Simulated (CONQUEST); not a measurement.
The system is GaSb.

```xyz
4
Lattice="4.3261 0.0000 0.0000 0.0000 4.3261 0.0000 0.0000 0.0000 6.1180" Properties=species:S:1:pos:R:3 pbc="T T T"
Sb    2.1544    0.0169    4.5615
Sb    4.3175    2.1799    1.5025
Ga    0.0207    4.2983    0.0218
Ga    2.1837    2.1352    3.0808
```

The cell isn't the ideal one: atoms moved at random, drawn with an rms of 0.05 Å.

Base run:

```yaml
Program: CONQUEST 1.3
Functional: PBE
Potentials_or_basis: PseudoDojo NC PBE, DZP, multi-site functions of range 6.5 bohr, grid cutoff 120 Ha
k_mesh: 6 × 6 × 5
Occupations: fermi-dirac, width 0.05 eV
Spin: no spin polarisation
```

Its results: band gap on the k mesh 0.29 eV; pressure 3.1 GPa; largest force 0.629 eV/Å.

**Question.** The run is repeated on the same cell with these changes: potentials or basis from PseudoDojo NC PBE, DZP, multi-site functions of range 6.5 bohr, grid cutoff 120 Ha to PseudoDojo NC PBE, DZP, multi-site functions of range 10 bohr, grid cutoff 120 Ha. What comes out?

**Answer.** Band gap on the k mesh 0.11 eV; pressure 2.8 GPa; largest force 0.628 eV/Å.

Caveats: multi-site functions contract the basis, which raises the energy a little and makes forces and stress less exact; spin-orbit coupling is left out, which moves the levels of the heavy elements; an odd mesh through Γ misses points on the zone boundary, where band edges often lie; the basis of atomic orbitals isn't converged, which shifts pressures, moduli and gaps.

Run times: of two timed runs behind this (PBE single point), the shorter took 55 s of wall time and the longer 78 s, on one thread of AMD EPYC 9R45 (Zen 5). Launch command: `Conquest`. The hosts were shared with other jobs.
